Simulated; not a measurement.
CaMn₂As₂

Computed with an electronic-structure code (plane waves, PAW, 500 eV cutoff): r²SCAN, scalar-relativistic, collinear spin, 8×8×4 k-mesh, Gaussian smearing of 0.05 eV; PAW files: the program's generated set soft_2.

```
CELL_PARAMETERS angstrom
4.22528 0.00000 0.00000
-2.11264 3.65920 0.00000
0.00000 0.00000 6.96453
ATOMIC_POSITIONS crystal
As 0.66667 0.33333 0.74164
As 0.33333 0.66667 0.25836
Ca 0.00000 0.00000 0.00000
Mn 0.33333 0.66667 0.62021
Mn 0.66667 0.33333 0.37979
```

The chain of runs began from a structure of the Materials Project database, expanded in volume; all values here are this work's own. Such entries can be computed or ordered models and not known phases.

Magnetic state: antiferromagnetic, site spin moments Mn 4.05, -4.05 μB.

The run above is the reference. The same cell was run again with other input settings; several of them aren't fit for production, so the rows show the settings' effect and aren't properties of the material.

```tsv
keys changed	outcome	ΔE (meV/atom)	P (GPa)	gap on the mesh (eV)	cell moment (μB)	largest force component (eV/Å)	SCF iterations	rough core-seconds	new warnings
none (reference)	converged	0.0	0.0	0.39	0.00	0.006	–	–	–
accuracy: "medium"; scf.occupations.method: "gaussian" → "fermi_dirac"; scf.occupations.width: 0.05 → 0.2; hamiltonian.hubbard: {"sites": [{"species": "Mn", "l": "d", "u_eff": 5.0}], "double_counting": "fll"}	converged	–	6.3	1.24	0.00	1.044	15	130	–
scf.initial_density.chi_scale: 0.3; kpoints.mp_grid.grid: [8, 8, 4] → [3, 3, 1]	converged	-0.8	0.1	0.51	0.00	0.112	17	22	–
scf.mixing.algorithm: "anderson"; scf.mixing.beta: 0.05; scf.occupations.method: "gaussian" → "fermi_dirac"; scf.occupations.width: 0.05 → 0.1	converged	0.4	0.0	0.39	0.00	0.011	31	200	–
basis.ecutwfc: 500 → "200 eV"	converged	5668.1	2.2	0.68	0.00	0.398	16	30	cutoff below recommended
basis.ecutwfc: 500 → "800 eV"; scf.occupations.method: "gaussian" → "cold"; scf.occupations.width: 0.05 → 0.01	converged	-2.4	0.0	0.39	0.00	0.006	15	160	–
scf.algorithm: "direct_min"	converged	0.0	0.0	0.39	0.00	0.006	12	300	–
basis.ecutrho_ratio: 4 → 6	converged	0.0	0.0	0.39	0.00	0.006	15	110	–
```

ΔE is the energy with the smearing extrapolated to zero. It is left out where the change alters the Hamiltonian or the spin treatment. The varied runs start from atomic densities (corrected by the program's trained start where that serves), with the default search for lower states unless a row changes it, while the reference went on from a saved state, so a magnet may end in another state whatever the setting.

(1) What happens with these changes: hamiltonian.dispersion: "d3bjatm"?

(2) What happens with these changes: hamiltonian.xc: "r2scan" → "lda"; scf.lower_state_search: "standard"?

Answers:

(1) outcome converged, P (GPa) -0.8, gap on the mesh (eV) 0.39, cell moment (μB) 0.00, largest force component (eV/Å) 0.007, SCF iterations 15, rough core-seconds 100, new warnings dispersion switch in reach.

(2) outcome converged, P (GPa) -8.6, gap on the mesh (eV) metal, cell moment (μB) 0.00, largest force component (eV/Å) 0.830, SCF iterations 13, rough core-seconds 50.

The pair part of a dispersion correction pulls inward (a three-body part mostly pushes out), and in metals and ionic crystals with large ions it often overbinds.

Of the reference: The run wasn't fully tested for a lower electronic state. Site moments are of spin, integrated over atomic spheres.

Hardware for the timed runs behind this: 4 threads of Arm Neoverse V2. The hosts were shared with other jobs. The program was a development build.
